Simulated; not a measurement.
Computed properties of LaTl9Te6 (I4/m)

All numbers come from an electronic-structure code. The values are computed, non-magnetic, and not measurements.

LaTl9Te6 (I4/m) from a database of computed structures, relaxed with r2SCAN+rVV10. The symmetry is I4/m (No. 87, tetragonal); conventional cell a = 8.939 Å, c = 13.246 Å, 33.07 Å³ an atom. La has 6 Te at 3.21–3.26 Å; Tl has 5 Te at 3.22–3.73 Å; Tl has 6 Te at 3.42–3.44 Å; Te has 7 Tl at 3.22–3.53 Å and 1 La at 3.26 Å; Te has 1 La at 3.21 Å and 9 Tl at 3.42–3.73 Å.

```
La Tl Te
1.0
    -4.46947    4.46947    6.62284
     4.46947   -4.46947    6.62284
     4.46947    4.46947   -6.62284
La Tl Te
1 9 6
Cartesian
  0.0000 0.0000 0.0000
  -1.4300 5.6658 2.1182
  1.4300 3.2732 2.1182
  5.6658 1.4300 2.1182
  3.2732 -1.4300 2.1182
  5.8995 -1.1963 4.5047
  3.0394 1.1963 4.5047
  -1.1963 3.0394 4.5047
  1.1963 5.8995 4.5047
  0.0000 0.0000 6.6228
  1.5159 3.0906 6.6228
  2.9536 1.3789 0.0000
  3.0906 -1.5159 6.6228
  1.3789 5.9854 0.0000
  0.0000 0.0000 10.0405
  0.0000 0.0000 3.2052
```

On this one geometry the levels give:
```tsv
level	k mesh	gap (eV)	kind	edges	least direct gap (eV)
PBE	4×4×4	0.47	indirect	Γ → Γ–M (0.40)	0.81
PBE+SOC	4×4×4	0.27	indirect	Γ → Γ–M (0.39)	0.61
r2SCAN	4×4×4	0.73	indirect	Γ → Γ–M (0.39)	1.06
HSE06	2×2×2	0.77	indirect	Γ → Γ–M (0.39)	1.13
PBE0	2×2×2	1.28	indirect	Γ → Γ–M (0.39)	1.67
```
PBE, PBE+SOC: smearing of 0.02 eV; the others have fixed occupations.
Wave cutoffs: 420 eV, 500 eV (r2SCAN).
Points off the special ones are mesh points or PBE's searched band edges, reused at the other levels.

With HSE06 the valence top lies at Γ and the conduction bottom at Γ–M (0.39 of the way from Γ), 0.77 eV higher; the smallest vertical gap, at Γ–M (0.20 of the way from Γ), is 1.13 eV. Spin-orbit coupling changes the PBE gap by -0.20 eV, to 0.27 eV.

r2SCAN covers 86 % of the step from PBE to HSE06. For gaps to 0.1 eV, spin-orbit coupling (up to 0.20 eV here) has to be included. Among these functionals the gap stays indirect.

Only the levels marked +SOC include spin-orbit coupling.

The meshes of the hybrids are coarse, so their gaps aren't converged to the digits shown.

Time and hardware: 7 timed runs behind this (inputs of 16 atoms) took 6 s to 1.7 min of wall time each (median 15 s), on one NVIDIA H100 GPU, with 2 threads of AMD EPYC 7R13 (Zen 3). Of these: r2SCAN single point, 6 s; PBE band structure, 6.7 s; r2SCAN+rVV10 relaxation, 22 s; PBE0 single point, 1.7 min; HSE06 single point, 1.7 min. This isn't a like-for-like benchmark. The hosts were shared, so the times are rough. The program was a development build.
